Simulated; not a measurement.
# H₂ on a Al(101) slab cut from the P6_3/mmc phase: a line through an energy map

Aim: follow the energy of H₂ on a Al(101) slab cut from the P6_3/mmc phase (18 atoms of substrate and one adsorbate in a 2 × 1 cell) along one coordinate, height of the H2 axis above the plane of Al17, with the other held at distance H19-H20 = 1.495 Å.

Method: DFT PBE, scalar-relativistic, plane waves, PAW.

22 further runs of the same task are left out: 22 set aside as unsound or not needed.

## 1. The starting structure

Symmetry: P1, No. 1, triclinic system. Conventional cell: a = 5.709 Å, b = 9.808 Å, c = 22.790 Å, α = 90.00°, β = 90.00°, γ = 98.37°. Al (site symmetry 1) is surrounded by 7 Al at 2.85 to 2.87 Å. Al (site symmetry 1) is surrounded by 9 Al at 2.85 to 2.97 Å. Al (site symmetry 1) has 9 Al at 2.85 to 2.99 Å as nearest neighbours. Al (site symmetry 1) is surrounded by 10 Al at 2.85 to 2.96 Å. Only part of the 20 independent sites is listed.

Structure file:

```
Al H
1.0
     5.70864    0.00000    0.00000
    -1.42716    9.70333    0.00000
     0.00000    0.00000   22.79027
Al H
18 2
Cartesian
  1.4272 0.6297 4.0000
  4.2815 0.6297 4.0000
  1.4272 3.3179 4.9960
  4.2815 3.3179 4.9960
  0.0000 5.7962 5.1952
  2.8543 5.7962 5.1952
  1.4272 8.2746 5.3944
  4.2815 8.2746 5.3944
  0.0003 1.2395 6.4001
  2.8546 1.2395 6.4001
  -0.0073 3.9228 7.5233
  2.8471 3.9228 7.5233
  1.4243 6.4014 7.6799
  4.2786 6.4014 7.6799
  -0.0084 8.8410 7.8611
  2.8460 8.8410 7.8611
  1.4323 1.7608 8.7903
  4.2866 1.7608 8.7903
  2.9637 3.3813 9.2403
  2.7462 4.8604 9.2403
```

This is the geometry of the first run shown, built on a cell relaxed beforehand with the same method.

## 2. Plan of the line

Atoms count from 1 in the order of the input.

H2 lies flat over one site of a rigid substrate while its bond length and height are varied.

The axes are (1) distance H19-H20: 8 values from 0.650 to 2.650 Å; (2) height of the H2 axis above the plane of Al17: 9 values from 0.45 to 3.60 Å.

Nothing else is relaxed. Points are written as (first, second).

## 3. Grid point (1.495 Å, 0.45 Å)

A dipole layer in the vacuum cancels the field that periodic copies would set up if the slab's two faces differ.

The input, input.yaml:

```yaml
crystal:
  lattice:
    - [5.708644666, 0.0, 0.0]
    - [-1.4271611665, 9.7033329366, 0.0]
    - [0.0, 0.0, 22.7902708839]
  atoms:
    - { symbol: Al, position: [0.2662242802, 0.0648971207, 0.1755134908] }
    - { symbol: Al, position: [0.7662242802, 0.0648971207, 0.1755134908] }
    - { symbol: Al, position: [0.3354843969, 0.3419375876, 0.2192156219] }
    - { symbol: Al, position: [0.8354843969, 0.3419375876, 0.2192156219] }
    - { symbol: Al, position: [0.1493364202, 0.597345681, 0.2279560482] }
    - { symbol: Al, position: [0.6493364202, 0.597345681, 0.2279560482] }
    - { symbol: Al, position: [0.4631884436, 0.8527537744, 0.2366964744] }
    - { symbol: Al, position: [0.9631884436, 0.8527537744, 0.2366964744] }
    - { symbol: Al, position: [0.0319869115, 0.1277383811, 0.2808269846] }
    - { symbol: Al, position: [0.5319869115, 0.1277383811, 0.2808269846] }
    - { symbol: Al, position: [0.0997952748, 0.4042696946, 0.330108953] }
    - { symbol: Al, position: [0.5997952748, 0.4042696946, 0.330108953] }
    - { symbol: Al, position: [0.4144272444, 0.6597110304, 0.3369829646] }
    - { symbol: Al, position: [0.9144272444, 0.6597110304, 0.3369829646] }
    - { symbol: Al, position: [0.2263180843, 0.9111292163, 0.3449343063] }
    - { symbol: Al, position: [0.7263180843, 0.9111292163, 0.3449343063] }
    - { symbol: Al, position: [0.2962616061, 0.1814597108, 0.3857027821] }
    - { symbol: Al, position: [0.7962616061, 0.1814597108, 0.3857027821] }
    - { symbol: H, position: [0.6062804321, 0.3484674428, 0.4054480498] }
    - { symbol: H, position: [0.6062804321, 0.5008983157, 0.4054480498] }
basis:
  ecutwfc: 420
kpoints:
  mp_grid: { grid: [5, 3, 1] }
hamiltonian:
  xc: pbe
scf:
  occupations: { method: gaussian, width: 0.1 }
output:
  forces: true
  eigenvalues: true
efield:
  axis: 3
  dipole_correction: true
  ramp_width: 0.04
```

Started as:

```console
> dft run input.yaml --threads 1 --pin off --max-ram 3072MiB --backend cpu --events-out ev --progress --plain --runs-dir out
```

The program printed (excerpt; [...] marks lines left out):

```text
Warning: RAYON_NUM_THREADS=1 ignored (pool sized by the plan → 1); use --threads N
[...]
Pseudopotentials: kind: paw
Pseudopotential: Al, paw, valence charge 3, recommended cutoff 420 eV (normal), Al.paw
Pseudopotential: H, paw, valence charge 1, recommended cutoff 420 eV (normal), H.paw
Functional definition: PBE
[...]
Crystal: 20 atoms, lattice volume = 1262.419 Å³
Basis set: ecut = 420 eV, 24709 PW (Γ), exchange–correlation on 80×144×320 points (8 copies of the dense FFT grid, shifted against one another)
Bands: 48, of which v1, the nominal top of the filled ones, is band 28 counted from 1 (27 counted from 0)
Symmetry: 1 space group operations
Space group: P1 (ITA 1), of the structure as read, at distance tolerance 1.1e-4 Å
k-points: 8 of 15 (time reversal used)
[...]
SCF iter   1: F=—  HF=-9699.050918 eV  |F-HF|=—  |Δ(HF+E_count)|=         —  Δρ=1.42e-3  dr2=9.01e-2  ethr=1.77e-3  p=-0.022 e·Å  D=-3.19e-3 V/Å  ΔV_dip=0.07 eV  dr2_dipole=7.03e-7  V_vac-E_F(+/−)=4.10/4.03 eV  ⟨swp⟩=12.8  Hψ=2590  notcnv=0  defer=4
[...]
SCF iter   7: F=-9699.041519 eV  HF=-9699.041519 eV  |F-HF|=1.18e-7  |Δ(HF+E_count)|=   7.79e-7  Δρ=1.81e-6  dr2=9.25e-8  ethr=1.79e-10  p=-0.020 e·Å  D=-2.85e-3 V/Å  ΔV_dip=0.07 eV  dr2_dipole=2.58e-9  V_vac-E_F(+/−)=4.26/4.19 eV  ⟨swp⟩=23.6  Hψ=2954  notcnv=0
[...]
SCF converged after 7 iterations
Free energy (F): -9699.041519 eV
[...]
E sigma→0 (E₀):  -9699.013469 eV
Entropy (-TS):   -0.056099 eV (-2.805 meV/atom)
Fermi energy:    -1.260237 eV
Dipole field:    D = -0.002826 V/Å  (p = -0.019716 e·Å, saw-weighted, corrected)
Work function:   Φ+ = 4.2590 eV   Φ− = 4.1946 eV
Levels:          The Fermi level and band energies are counted from a zero that moves with the ramp; work functions are not
[...]
--- Forces (eV/Å), atoms counted from 1 ---
  atom   1  Al    -0.09943810     0.10638983     0.03916928
  atom   2  Al     0.10181961     0.23362772    -0.00483686
  atom   3  Al    -0.12589102     0.01296417    -0.00992804
  atom   4  Al     0.12663269     0.03056365    -0.06310709
  atom   5  Al    -0.02267842    -0.07559304    -0.03612869
  atom   6  Al     0.04553653    -0.10218191     0.22822212
  atom   7  Al    -0.09105288    -0.02975403    -0.11293606
  atom   8  Al     0.05178376    -0.06493804    -0.15323713
[...]
--- Band table (eV; the first three rows and the last of 8) ---
[...]
```

It took 13 s on 1 thread of AMD EPYC 9R45 (Zen 5), shared host; peak memory 1.1 GiB.

From the log: work function 4.26 eV (top face), 4.19 eV (bottom face); dipole along +c -0.020 e·Å per cell.

## 4. The run at (1.495 Å, 0.77 Å)

input.yaml: that of step 3 with these lines changed.

```diff
@@ -24,4 +24,4 @@
     - { symbol: Al, position: [0.7962616061, 0.1814597108, 0.3857027821] }
-    - { symbol: H, position: [0.6062804321, 0.3484674428, 0.4054480498] }
-    - { symbol: H, position: [0.6062804321, 0.5008983157, 0.4054480498] }
+    - { symbol: H, position: [0.6062804321, 0.3484674428, 0.4194891291] }
+    - { symbol: H, position: [0.6062804321, 0.5008983157, 0.4194891291] }
 basis:
```

Started as:

```console
> dft run input.yaml --threads 1 --pin off --max-ram 3072MiB --backend cpu --events-out ev --progress --plain --runs-dir out
```

The program printed (excerpt; [...] marks lines left out):

```text
Warning: RAYON_NUM_THREADS=1 ignored (pool sized by the plan → 1); use --threads N
[...]
[... 4 set-up lines as earlier in the session ...]
[...]
Crystal: 20 atoms, lattice volume = 1262.419 Å³
Basis set: ecut = 420 eV, 24709 PW (Γ), exchange–correlation on 80×144×320 points (8 copies of the dense FFT grid, shifted against one another)
Bands: 48, of which v1, the nominal top of the filled ones, is band 28 counted from 1 (27 counted from 0)
[... 2 set-up lines as earlier in the session ...]
k-points: 8 of 15 (time reversal used)
[...]
SCF converged after 7 iterations
Free energy (F): -9698.752451 eV
[...]
E sigma→0 (E₀):  -9698.725550 eV
Entropy (-TS):   -0.053804 eV (-2.690 meV/atom)
Fermi energy:    -1.303176 eV
Dipole field:    D = -0.008023 V/Å  (p = -0.055972 e·Å, saw-weighted, corrected)
Work function:   Φ+ = 4.3838 eV   Φ− = 4.2009 eV
Levels:          The Fermi level and band energies are counted from a zero that moves with the ramp; work functions are not
[...]
--- Forces (eV/Å), atoms counted from 1 ---
  atom   1  Al    -0.14693379     0.13211391     0.01589722
  atom   2  Al     0.15342520     0.22743710    -0.01885756
  atom   3  Al    -0.08520025    -0.01469918    -0.03419311
  atom   4  Al     0.09262125    -0.00742716    -0.07637218
  atom   5  Al    -0.02475860    -0.09182191     0.00162221
  atom   6  Al     0.03648138    -0.09941570     0.17232314
  atom   7  Al    -0.06616293    -0.04863047    -0.10375695
  atom   8  Al     0.04127675    -0.07317813    -0.13188032
[...]
--- Band table (eV; the first three rows and the last of 8) ---
[...]
```

Wall time 13 s (1 thread of AMD EPYC 9R45 (Zen 5), shared host); peak memory 1.1 GiB.

From the log: work function 4.38 eV (top face), 4.20 eV (bottom face); dipole along +c -0.056 e·Å per cell.

## 5. Grid point (1.495 Å, 1.09 Å)

input.yaml: that of step 4 with these lines changed.

```diff
@@ -24,4 +24,4 @@
     - { symbol: Al, position: [0.7962616061, 0.1814597108, 0.3857027821] }
-    - { symbol: H, position: [0.6062804321, 0.3484674428, 0.4194891291] }
-    - { symbol: H, position: [0.6062804321, 0.5008983157, 0.4194891291] }
+    - { symbol: H, position: [0.6062804321, 0.3484674428, 0.4335302083] }
+    - { symbol: H, position: [0.6062804321, 0.5008983157, 0.4335302083] }
 basis:
```

Started as:

```console
> dft run input.yaml --threads 1 --pin off --max-ram 3072MiB --backend cpu --events-out ev --progress --plain --runs-dir out
```

The program printed (excerpt; [...] marks lines left out):

```text
Warning: RAYON_NUM_THREADS=1 ignored (pool sized by the plan → 1); use --threads N
[...]
[... 4 set-up lines as earlier in the session ...]
[...]
Crystal: 20 atoms, lattice volume = 1262.419 Å³
Basis set: ecut = 420 eV, 24709 PW (Γ), exchange–correlation on 80×144×320 points (8 copies of the dense FFT grid, shifted against one another)
Bands: 48, of which v1, the nominal top of the filled ones, is band 28 counted from 1 (27 counted from 0)
[... 2 set-up lines as earlier in the session ...]
k-points: 8 of 15 (time reversal used)
[...]
SCF converged after 6 iterations
Free energy (F): -9698.461248 eV
[...]
E sigma→0 (E₀):  -9698.434306 eV
Entropy (-TS):   -0.053884 eV (-2.694 meV/atom)
Fermi energy:    -1.345915 eV
Dipole field:    D = -0.014299 V/Å  (p = -0.099760 e·Å, saw-weighted, corrected)
Work function:   Φ+ = 4.5189 eV   Φ− = 4.1930 eV
Levels:          The Fermi level and band energies are counted from a zero that moves with the ramp; work functions are not
[...]
--- Forces (eV/Å), atoms counted from 1 ---
  atom   1  Al    -0.13479757     0.12899161     0.01249537
  atom   2  Al     0.13822296     0.19975600    -0.01368831
  atom   3  Al    -0.01541325    -0.00055201    -0.00011120
  atom   4  Al     0.02425632    -0.00416583    -0.04313800
  atom   5  Al    -0.01028214    -0.10809980     0.03862747
  atom   6  Al     0.01112285    -0.12001537     0.09916968
  atom   7  Al    -0.04150107    -0.06246658    -0.11017530
  atom   8  Al     0.03154864    -0.06100973    -0.12041808
[...]
--- Band table (eV; the first three rows and the last of 8) ---
[...]
```

Run time: 13 s. Hardware: 1 thread of AMD EPYC 9R45 (Zen 5), shared host; peak memory 1.1 GiB.

Read from this run: work function 4.52 eV (top face), 4.19 eV (bottom face); dipole along +c -0.100 e·Å per cell.

## 6. Point (1.495 Å, 1.73 Å)

input.yaml: that of step 5 with these lines changed.

```diff
@@ -24,4 +24,4 @@
     - { symbol: Al, position: [0.7962616061, 0.1814597108, 0.3857027821] }
-    - { symbol: H, position: [0.6062804321, 0.3484674428, 0.4335302083] }
-    - { symbol: H, position: [0.6062804321, 0.5008983157, 0.4335302083] }
+    - { symbol: H, position: [0.6062804321, 0.3484674428, 0.4616123669] }
+    - { symbol: H, position: [0.6062804321, 0.5008983157, 0.4616123669] }
 basis:
```

Started as:

```console
> dft run input.yaml --threads 1 --pin off --max-ram 3072MiB --backend cpu --events-out ev --progress --plain --runs-dir out
```

The program printed (excerpt; [...] marks lines left out):

```text
Warning: RAYON_NUM_THREADS=1 ignored (pool sized by the plan → 1); use --threads N
[...]
[... 4 set-up lines as earlier in the session ...]
[...]
Crystal: 20 atoms, lattice volume = 1262.419 Å³
Basis set: ecut = 420 eV, 24709 PW (Γ), exchange–correlation on 80×144×320 points (8 copies of the dense FFT grid, shifted against one another)
Bands: 48, of which v1, the nominal top of the filled ones, is band 28 counted from 1 (27 counted from 0)
[... 2 set-up lines as earlier in the session ...]
k-points: 8 of 15 (time reversal used)
[...]
SCF converged after 7 iterations
Free energy (F): -9698.099029 eV
[...]
E sigma→0 (E₀):  -9698.073272 eV
Entropy (-TS):   -0.051513 eV (-2.576 meV/atom)
Fermi energy:    -1.372385 eV
Dipole field:    D = -0.020000 V/Å  (p = -0.139530 e·Å, saw-weighted, corrected)
Work function:   Φ+ = 4.6260 eV   Φ− = 4.1702 eV
Levels:          The Fermi level and band energies are counted from a zero that moves with the ramp; work functions are not
[...]
--- Forces (eV/Å), atoms counted from 1 ---
  atom   1  Al    -0.05643991     0.12779913     0.02261861
  atom   2  Al     0.04754161     0.16191591     0.01742623
  atom   3  Al     0.03080036     0.03903597     0.06818556
  atom   4  Al    -0.02256689     0.03172570     0.03150236
  atom   5  Al     0.00317383    -0.10475341     0.04544002
  atom   6  Al    -0.00694108    -0.12623732     0.03886347
  atom   7  Al    -0.01144634    -0.07589135    -0.11350485
  atom   8  Al     0.01568538    -0.06749707    -0.11441499
[...]
--- Band table (eV; the first three rows and the last of 8) ---
[...]
```

Run time: 13 s. Hardware: 1 thread of AMD EPYC 9R45 (Zen 5), shared host; peak memory 1.1 GiB.

From the log: work function 4.63 eV (top face), 4.17 eV (bottom face); dipole along +c -0.140 e·Å per cell.

## 7. The run at (1.495 Å, 2.05 Å)

input.yaml: that of step 6 with these lines changed.

```diff
@@ -24,4 +24,4 @@
     - { symbol: Al, position: [0.7962616061, 0.1814597108, 0.3857027821] }
-    - { symbol: H, position: [0.6062804321, 0.3484674428, 0.4616123669] }
-    - { symbol: H, position: [0.6062804321, 0.5008983157, 0.4616123669] }
+    - { symbol: H, position: [0.6062804321, 0.3484674428, 0.4756534461] }
+    - { symbol: H, position: [0.6062804321, 0.5008983157, 0.4756534461] }
 basis:
```

Started as:

```console
> dft run input.yaml --threads 1 --pin off --max-ram 3072MiB --backend cpu --events-out ev --progress --plain --runs-dir out
```

The program printed (excerpt; [...] marks lines left out):

```text
Warning: RAYON_NUM_THREADS=1 ignored (pool sized by the plan → 1); use --threads N
[...]
[... 4 set-up lines as earlier in the session ...]
[...]
Crystal: 20 atoms, lattice volume = 1262.419 Å³
Basis set: ecut = 420 eV, 24709 PW (Γ), exchange–correlation on 80×144×320 points (8 copies of the dense FFT grid, shifted against one another)
Bands: 48, of which v1, the nominal top of the filled ones, is band 28 counted from 1 (27 counted from 0)
[... 2 set-up lines as earlier in the session ...]
k-points: 8 of 15 (time reversal used)
[...]
SCF converged after 7 iterations
Free energy (F): -9697.977477 eV
[...]
E sigma→0 (E₀):  -9697.952525 eV
Entropy (-TS):   -0.049903 eV (-2.495 meV/atom)
Fermi energy:    -1.359382 eV
Dipole field:    D = -0.018940 V/Å  (p = -0.132138 e·Å, saw-weighted, corrected)
Work function:   Φ+ = 4.5981 eV   Φ− = 4.1664 eV
Levels:          The Fermi level and band energies are counted from a zero that moves with the ramp; work functions are not
[...]
--- Forces (eV/Å), atoms counted from 1 ---
  atom   1  Al    -0.03840826     0.13585867     0.02701952
  atom   2  Al     0.02665746     0.15693037     0.02610171
  atom   3  Al     0.02674681     0.04169602     0.07354497
  atom   4  Al    -0.01892664     0.03684265     0.04677479
  atom   5  Al     0.00398994    -0.09251910     0.04056930
  atom   6  Al    -0.00634110    -0.11130624     0.03267000
  atom   7  Al    -0.00512301    -0.08474799    -0.11487246
  atom   8  Al     0.01192706    -0.07850391    -0.11636968
[...]
--- Band table (eV; the first three rows and the last of 8) ---
[...]
```

Wall time 13 s (1 thread of AMD EPYC 9R45 (Zen 5), shared host); peak memory 1.1 GiB.

This gives work function 4.60 eV (top face), 4.17 eV (bottom face); dipole along +c -0.132 e·Å per cell.

## 8. What came out

```
height of the H2 axis above the plane of Al17 (Å)  step  energy (eV)  slope (eV per Å)  work function of the top face (eV)  dipole moment (e·Å)
                                             0.45     3         0.00              0.57                                4.26               −0.020
                                             0.77     4         0.29              1.02                                4.38               −0.056
                                             1.09     5         0.58              0.77                                4.52               −0.100
                                             1.41     –         0.79              0.55                                4.60               −0.130
                                             1.73     6         0.94              0.43                                4.63               −0.140
                                             2.05     7         1.06              0.33                                4.60               −0.132
```

Energies count from the lowest point of the line. Rows without a step come from runs not printed here or follow by symmetry. Slopes come from the forces (and the stress, where the cell changes), not from differences of energies.

What this shows: Along this line the energy keeps falling to 0.45 Å, the edge of the range. The highest point computed, at 2.05 Å, lies 1.06 eV above the lowest. This is one cut through a surface in two coordinates; the map's lowest point lies off it. The runs have no spin polarisation; an open-shell atom or a torn bond's fragment regains its moment more than about 2.3 Å from its partners, so points where that holds lie too high, by up to some tenths of an eV; an intact closed-shell molecule is not affected.
